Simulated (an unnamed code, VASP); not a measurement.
# MgH2O2 in VASP and in the unnamed code

```xyz
5
Lattice="3.3820 0.0000 0.0000 -1.6910 2.9289 0.0000 0.0000 0.0000 4.7232" Properties=species:S:1:pos:R:3 pbc="T T T"
Mg    0.0000    0.0000    0.0000
H     1.6910    0.9763    2.7546
H     0.0000    1.9526    1.9686
O     1.6910    0.9763    3.7254
O     0.0000    1.9526    0.9978
```

Change from the starting cell: biaxial strain in the a-b plane, c and atoms relaxed: +6.0 %.

Alike in both runs: functional PBE; k mesh 12 × 12 × 6; occupations gaussian, width 0.02 eV; no spin polarisation.

The unnamed code relaxed the structure, and its values are those at the end. VASP's run is a single point on that final structure, the one shown.

|  | VASP | unnamed code |
| --- | --- | --- |
| version | VASP 6.6.1 | unnamed code |
| potentials or method | VASP PAW PBE potentials, release 64 (Mg, H, O) | scalar-relativistic, plane waves, PAW |
| plane-wave cutoff (eV) | 520 | 420 |
| valence electrons in the cell | 16 | 24 |

The unnamed code gave:

- gap on the k mesh at the Fermi level (eV): 3.79
- least direct gap on the mesh (eV): 3.79
- pressure (GPa): -6.0
- rms of the force components (eV/Å): 0.000

Problem. Estimate VASP's values.

Solution. gap on the k mesh at the Fermi level (eV): 3.76; least direct gap on the mesh (eV): 3.76; pressure (GPa): -6.2; rms of the force components (eV/Å): 0.065.

The two sets of potentials don't hold the same shells in valence.

A k mesh can miss the band edges.

Run times:

- unnamed code: 15 s of wall time on 1 thread of an Intel Xeon 6975P-C (Granite Rapids), started by `dft run input.yaml --threads 1 --pin off --max-ram 2560MiB --backend cpu --events-out ev --progress --plain --runs-dir out`.

Each time is that of a single run on a shared host, so it is rough. The unnamed code's time covers its whole relaxation, of 8 steps. The unnamed code was a development build.
